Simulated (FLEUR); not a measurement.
A run of FLEUR MaX-R8.1 (later development tree) is set up as follows.

inp.xml

```xml
<?xml version="1.0" encoding="UTF-8" standalone="no"?>
<fleurInput fleurInputVersion="0.39">
   <comment>
      NiO2                                                                                                
   </comment>
   <calculationSetup>
      <cutoffs Kmax="5.07" Gmax="15.7" GmaxXC="15.7" numbands="0"/>
      <scfLoop itmax="60" minDistance="0.00001" maxIterBroyd="15" imix="Anderson" alpha="0.05" precondParam="0.0" spinf="2.0" sdNocoIR="T"/>
      <coreElectrons ctail="T" frcor="F" kcrel="0" coretail_lmax="0"/>
      <xcFunctional name="pbe" relativisticCorrections="F"/>
      <magnetism jspins="2"/>
      <soc l_soc="F" theta="0.0" phi="0.0" spav="F"/>
      <expertModes spex="0" secvar="F"/>
      <geometryOptimization l_f="F" forcealpha="1.0" forcemix="BFGS" epsdisp="0.00001" epsforce="0.00001"/>
      <ldaU l_linMix="F" mixParam="0.05" spinf="1.0"/>
   </calculationSetup>
   <cell>
      <bzIntegration valenceElectrons="30.0" mode="hist" fermiSmearingEnergy="0.00183747">
         <kPointListSelection listName="default-1"/>
         <!-- k-points included here -->
         <xi:include xmlns:xi="http://www.w3.org/2001/XInclude" href="kpts.xml"> </xi:include>
      </bzIntegration>
      <!-- symmetry operations included here -->
      <xi:include xmlns:xi="http://www.w3.org/2001/XInclude" href="sym.xml"> </xi:include>
      <bulkLattice scale="1.0">
         <bravaisMatrix>
            <row-1>    5.1439553948626919     0.0000000000000000     0.0000000000000000</row-1>
            <row-2>   -2.5719776975258322     4.4547960480859929     0.0000000000000000</row-2>
            <row-3>    0.0000000000000000     0.0000000000000000     8.4880463927651792</row-3>
         </bravaisMatrix>
      </bulkLattice>
   </cell>
   <atomSpecies>
      <species name="Nickel (Ni1.000" element="Ni" atomicNumber="28">
         <mtSphere radius="1.81" gridPoints="599" logIncrement="0.02"/>
         <atomicCutoffs lmax="8" lnonsphr="6"/>
         <electronConfig flipSpins="F">
            <coreConfig>(1s1/2) (2s1/2) (2p1/2) (2p3/2)</coreConfig>
            <valenceConfig>(3s1/2) (3p1/2) (3p3/2) (4s1/2) (3d3/2) (3d5/2)</valenceConfig>
            <stateOccupation state="(3d3/2)" spinUp="1.6" spinDown="1.6"/>
            <stateOccupation state="(3d5/2)" spinUp="2.9" spinDown="1.9"/>
         </electronConfig>
         <energyParameters s="4" p="4" d="3" f="4"/>
         <lo type="SCLO" l="0" n="3" eDeriv="0"/>
         <lo type="SCLO" l="1" n="3" eDeriv="0"/>
         <lo type="SCLO" l="1" n="3" eDeriv="1"/>
         <lo type="SCLO" l="2" n="3" eDeriv="2"/>
         <lo type="SCLO" l="3" n="4" eDeriv="2"/>
      </species>
      <species name="Oxygen (O)" element="O" atomicNumber="8">
         <mtSphere radius="1.38" gridPoints="457" logIncrement="0.023"/>
         <atomicCutoffs lmax="8" lnonsphr="6"/>
         <electronConfig flipSpins="F">
            <coreConfig>(1s1/2)</coreConfig>
            <valenceConfig>(2s1/2) (2p1/2) (2p3/2)</valenceConfig>
            <stateOccupation state="(2p1/2)" spinUp="0.666667" spinDown="0.666667"/>
            <stateOccupation state="(2p3/2)" spinUp="1.333333" spinDown="1.333333"/>
         </electronConfig>
         <energyParameters s="2" p="2" d="3" f="4"/>
         <lo type="SCLO" l="0" n="2" eDeriv="2"/>
         <lo type="SCLO" l="1" n="2" eDeriv="2"/>
         <lo type="SCLO" l="2" n="3" eDeriv="2"/>
      </species>
   </atomSpecies>
   <atomGroups>
      <atomGroup species="Nickel (Ni1.000">
         <relPos label="                   1">.0000000000 .0000000000 1.000/2.000</relPos>
         <force calculate="T" relaxXYZ="TTT"/>
      </atomGroup>
      <atomGroup species="Oxygen (O)">
         <relPos label="                   2">1.000/3.000 -1.000/3.000 .2939610000</relPos>
         <relPos label="                   3">-1.000/3.000 1.000/3.000 -.2939610000</relPos>
         <force calculate="T" relaxXYZ="TTT"/>
      </atomGroup>
   </atomGroups>
   <output dos="F" band="F" slice="F">
      <checks vchk="F" cdinf="F"/>
      <bandDOS minEnergy="-.5*Htr" maxEnergy="0.5*Htr" sigma="0.015" storeEVData="T"/>
      <vacuumDOS vacdos="F" integ="F" star="F" nstars="0" locx1="0.0" locy1="0.0" locx2="0.0" locy2="0.0" nstm="0" tworkf="0.0"/>
      <unfoldingBand unfoldBand="F" supercellX="1" supercellY="1" supercellZ="1"/>
      <plotting iplot="0" polar="F">
         <plot TwoD="T" vec1="  1.0  0.0  0.0" vec2="  0.0  1.0  0.0" vec3="  0.0  0.0  1.0" zero="  0.0  0.0  0.0" file="plot"/>
      </plotting>
      <chargeDensitySlicing numkpt="0" minEigenval="0.0" maxEigenval="0.0" nnne="0" pallst="F"/>
      <specialOutput eonly="F"/>
      <moessbauerParams electricFieldGradient="T" isomerShift="T" coreHyperfine="T" valenceHyperfine="T"/>
      <magneticCircularDichroism mcd="F" energyLo="-10.0" energyUp="0.0"/>
   </output>
  <!-- We include the file relax.xml here to enable relaxations (see documentation) -->
  <xi:include xmlns:xi="http://www.w3.org/2001/XInclude" href="relax.xml"> <xi:fallback/> </xi:include>
</fleurInput>
```

The input crystal.txt:

```
NiO2
&input cartesian=F /
2.7220639689  0.0000000000  0.0000000000
-1.3610319845  2.3573765479  0.0000000000
0.0000000000  0.0000000000  4.4916807162
1.8897261246
1.0 1.0 1.0

3
28 0.0000000000  0.0000000000  0.5000000000 : 1.000
8 0.3333333333  0.6666666667  0.2939610000
8 0.6666666667  0.3333333333  0.7060390000

&kpt div1=9 div2=9 div3=5 gamma=T /
```

The input inp.xml (bands):

```
<?xml version="1.0" encoding="UTF-8" standalone="no"?>
<fleurInput fleurInputVersion="0.39">
   <comment>
      NiO2                                                                                                
   </comment>
   <calculationSetup>
      <cutoffs Kmax="5.07" Gmax="15.7" GmaxXC="15.7" numbands="0"/>
      <scfLoop itmax="60" minDistance="0.00001" maxIterBroyd="15" imix="Anderson" alpha="0.05" precondParam="0.0" spinf="2.0" sdNocoIR="T"/>
      <coreElectrons ctail="T" frcor="F" kcrel="0" coretail_lmax="0"/>
      <xcFunctional name="pbe" relativisticCorrections="F"/>
      <magnetism jspins="2"/>
      <soc l_soc="F" theta="0.0" phi="0.0" spav="F"/>
      <expertModes spex="0" secvar="F"/>
      <geometryOptimization l_f="F" forcealpha="1.0" forcemix="BFGS" epsdisp="0.00001" epsforce="0.00001"/>
      <ldaU l_linMix="F" mixParam="0.05" spinf="1.0"/>
   </calculationSetup>
   <cell>
      <bzIntegration valenceElectrons="30.0" mode="hist" fermiSmearingEnergy="0.00183747">
         <kPointListSelection listName="path-1"/>
         <!-- k-points included here -->
         <xi:include xmlns:xi="http://www.w3.org/2001/XInclude" href="kpts.xml"> </xi:include>
      </bzIntegration>
      <!-- symmetry operations included here -->
      <xi:include xmlns:xi="http://www.w3.org/2001/XInclude" href="sym.xml"> </xi:include>
      <bulkLattice scale="1.0">
         <bravaisMatrix>
            <row-1>    5.1439553948626919     0.0000000000000000     0.0000000000000000</row-1>
            <row-2>   -2.5719776975258322     4.4547960480859929     0.0000000000000000</row-2>
            <row-3>    0.0000000000000000     0.0000000000000000     8.4880463927651792</row-3>
         </bravaisMatrix>
      </bulkLattice>
   </cell>
   <atomSpecies>
      <species name="Nickel (Ni1.000" element="Ni" atomicNumber="28">
         <mtSphere radius="1.81" gridPoints="599" logIncrement="0.02"/>
         <atomicCutoffs lmax="8" lnonsphr="6"/>
         <electronConfig flipSpins="F">
            <coreConfig>(1s1/2) (2s1/2) (2p1/2) (2p3/2)</coreConfig>
            <valenceConfig>(3s1/2) (3p1/2) (3p3/2) (4s1/2) (3d3/2) (3d5/2)</valenceConfig>
            <stateOccupation state="(3d3/2)" spinUp="1.6" spinDown="1.6"/>
            <stateOccupation state="(3d5/2)" spinUp="2.9" spinDown="1.9"/>
         </electronConfig>
         <energyParameters s="4" p="4" d="3" f="4"/>
         <lo type="SCLO" l="0" n="3" eDeriv="0"/>
         <lo type="SCLO" l="1" n="3" eDeriv="0"/>
         <lo type="SCLO" l="1" n="3" eDeriv="1"/>
         <lo type="SCLO" l="2" n="3" eDeriv="2"/>
         <lo type="SCLO" l="3" n="4" eDeriv="2"/>
      </species>
      <species name="Oxygen (O)" element="O" atomicNumber="8">
         <mtSphere radius="1.38" gridPoints="457" logIncrement="0.023"/>
         <atomicCutoffs lmax="8" lnonsphr="6"/>
         <electronConfig flipSpins="F">
            <coreConfig>(1s1/2)</coreConfig>
            <valenceConfig>(2s1/2) (2p1/2) (2p3/2)</valenceConfig>
            <stateOccupation state="(2p1/2)" spinUp="0.666667" spinDown="0.666667"/>
            <stateOccupation state="(2p3/2)" spinUp="1.333333" spinDown="1.333333"/>
         </electronConfig>
         <energyParameters s="2" p="2" d="3" f="4"/>
         <lo type="SCLO" l="0" n="2" eDeriv="2"/>
         <lo type="SCLO" l="1" n="2" eDeriv="2"/>
         <lo type="SCLO" l="2" n="3" eDeriv="2"/>
      </species>
   </atomSpecies>
   <atomGroups>
      <atomGroup species="Nickel (Ni1.000">
         <relPos label="                   1">.0000000000 .0000000000 1.000/2.000</relPos>
         <force calculate="T" relaxXYZ="TTT"/>
      </atomGroup>
      <atomGroup species="Oxygen (O)">
         <relPos label="                   2">1.000/3.000 -1.000/3.000 .2939610000</relPos>
         <relPos label="                   3">-1.000/3.000 1.000/3.000 -.2939610000</relPos>
         <force calculate="T" relaxXYZ="TTT"/>
      </atomGroup>
   </atomGroups>
   <output dos="F" band="T" slice="F">
      <checks vchk="F" cdinf="F"/>
      <bandDOS minEnergy="-.5*Htr" maxEnergy="0.5*Htr" sigma="0.015" storeEVData="T"/>
      <vacuumDOS vacdos="F" integ="F" star="F" nstars="0" locx1="0.0" locy1="0.0" locx2="0.0" locy2="0.0" nstm="0" tworkf="0.0"/>
      <unfoldingBand unfoldBand="F" supercellX="1" supercellY="1" supercellZ="1"/>
      <plotting iplot="0" polar="F">
         <plot TwoD="T" vec1="  1.0  0.0  0.0" vec2="  0.0  1.0  0.0" vec3="  0.0  0.0  1.0" zero="  0.0  0.0  0.0" file="plot"/>
      </plotting>
      <chargeDensitySlicing numkpt="0" minEigenval="0.0" maxEigenval="0.0" nnne="0" pallst="F"/>
      <specialOutput eonly="F"/>
      <moessbauerParams electricFieldGradient="T" isomerShift="T" coreHyperfine="T" valenceHyperfine="T"/>
      <magneticCircularDichroism mcd="F" energyLo="-10.0" energyUp="0.0"/>
   </output>
  <!-- We include the file relax.xml here to enable relaxations (see documentation) -->
  <xi:include xmlns:xi="http://www.w3.org/2001/XInclude" href="relax.xml"> <xi:fallback/> </xi:include>
</fleurInput>
```

Potentials or basis: all-electron, FLAPW.

Run with:

```sh
$ inpgen -f crystal.txt -profile fastHighL
$ # inp.xml edited to the form shown
$ fleur_MPI
$ fleur_MPI   # second run, on inp.xml (bands)
```

Problem. Predict the band gap on the k mesh.

Solution. 1.23 eV, indirect (least direct gap 1.40 eV).

Problem. Predict the band gap along the path.

Solution. 1.23 eV, indirect (least direct gap 1.56 eV).

Problem. Estimate the net moment.

Solution. 0.00 μB per cell.

Levels at the corners of the path, in eV from the valence-band top:
Spin up:
| point | band 13 | band 14 | band 15 | band 16 | band 17 | band 18 |
| --- | --- | --- | --- | --- | --- | --- |
| Γ | -1.21 | -0.90 | -0.50 | 2.45 | 2.45 | 8.34 |
| M | -1.96 | -1.84 | -1.11 | 1.78 | 2.39 | 13.00 |
| K | -2.07 | -0.83 | -0.83 | 1.48 | 1.48 | 14.47 |
| Γ | -1.21 | -0.90 | -0.50 | 2.45 | 2.45 | 8.34 |
| A | -1.25 | -1.25 | -0.10 | 2.50 | 2.50 | 10.47 |
| L | -1.89 | -1.77 | -1.23 | 1.81 | 2.29 | 12.08 |
| H | -2.05 | -0.95 | -0.95 | 1.81 | 1.81 | 14.03 |
| A | -1.25 | -1.25 | -0.10 | 2.50 | 2.50 | 10.47 |
| L | -1.89 | -1.77 | -1.23 | 1.81 | 2.29 | 12.08 |
| M | -1.96 | -1.84 | -1.11 | 1.78 | 2.39 | 13.00 |
| K | -2.07 | -0.83 | -0.83 | 1.48 | 1.48 | 14.47 |
| H | -2.05 | -0.95 | -0.95 | 1.81 | 1.81 | 14.03 |
Spin down:
```
point  band 11  band 12  band 13  band 14  band 15  band 16  band 17  band 18  band 19  band 20
    Γ    -2.41    -1.21    -1.21    -0.90    -0.50     2.45     2.45     8.34    11.52    15.78
    M    -3.07    -2.48    -1.96    -1.84    -1.11     1.78     2.39    13.00    14.03    14.55
    K    -3.82    -3.03    -2.07    -0.83    -0.83     1.48     1.48    14.47    15.48    15.48
    Γ    -2.41    -1.21    -1.21    -0.90    -0.50     2.45     2.45     8.34    11.52    15.78
    A    -2.42    -2.38    -1.25    -1.25    -0.10     2.50     2.50    10.47    10.72    14.40
    L    -2.97    -1.96    -1.89    -1.77    -1.23     1.81     2.29    12.08    13.59    15.54
    H    -3.70    -3.33    -2.05    -0.95    -0.95     1.81     1.81    14.03    15.97    16.42
    A    -2.42    -2.38    -1.25    -1.25    -0.10     2.50     2.50    10.47    10.72    14.40
    L    -2.97    -1.96    -1.89    -1.77    -1.23     1.81     2.29    12.08    13.59    15.54
    M    -3.07    -2.48    -1.96    -1.84    -1.11     1.78     2.39    13.00    14.03    14.55
    K    -3.82    -3.03    -2.07    -0.83    -0.83     1.48     1.48    14.47    15.48    15.48
    H    -3.70    -3.33    -2.05    -0.95    -0.95     1.81     1.81    14.03    15.97    16.42
```

Cost: the PBE band structure behind this (3 atoms in its input) took 3.1 min of wall time on one thread of Arm Neoverse V1. Command: `inpgen -f crystal.txt -profile fastHighL; fleur_MPI; fleur_MPI (bands)`. The host was shared, so the time is rough.
